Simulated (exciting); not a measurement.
A run of exciting sodium:

Contents of input.xml:

```xml
<input>
  <title>HfS2</title>
  <structure speciespath="./" tshift="false">
    <crystal scale="1.88972612463">
      <basevect>3.639664180000 0.000000000000 0.000000000000</basevect>
      <basevect>-1.819832090000 3.152041641100 0.000000000000</basevect>
      <basevect>0.000000000000 0.000000000000 6.055562470000</basevect>
    </crystal>
    <species speciesfile="Hf.xml" rmt="2.3">
      <atom coord="0.000000000000 0.000000000000 0.000000000000"/>
    </species>
    <species speciesfile="S.xml" rmt="1.9">
      <atom coord="0.333333333300 0.666666666700 0.236047950000"/>
      <atom coord="0.666666666700 0.333333333300 0.763952050000"/>
    </species>
  </structure>
  <groundstate do="fromscratch" ngridk="4 4 3" rgkmax="6.5" gmaxvr="14" lmaxapw="10" lmaxmat="10" lmaxvr="8" stype="Fermi Dirac" swidth="0.00183747" nempty="25" ValenceRelativity="iora*" epsengy="1e-05" epspot="1e-05" maxscl="60" outputlevel="low" vkloff="0 0 0.5" fracinr="0.01">
    <libxc exchange="XC_GGA_X_PW91" correlation="XC_GGA_C_PW91"/>
  </groundstate>
  <properties>
    <momentummatrix/>
    <dielmat intraband="false" scissor="0.036749" wmax="1" wgrid="200" swidth="0.004" tevout="true">
      <epscomp>1 1</epscomp>
      <epscomp>2 2</epscomp>
      <epscomp>3 3</epscomp>
    </dielmat>
  </properties>
</input>
```

Potentials or basis: all-electron LAPW+lo, shipped species files, valence relativity iora*.

Launch:

```sh
$ OMP_NUM_THREADS=1 exciting_smp
```

Hardware: 1 thread of Arm Neoverse V1 (shared host).

Estimate the wall time of this run.

Wall time 68 s on 1 thread of Arm Neoverse V1 (shared host), peak memory 0.47 GiB. Counts: scf iterations 17.
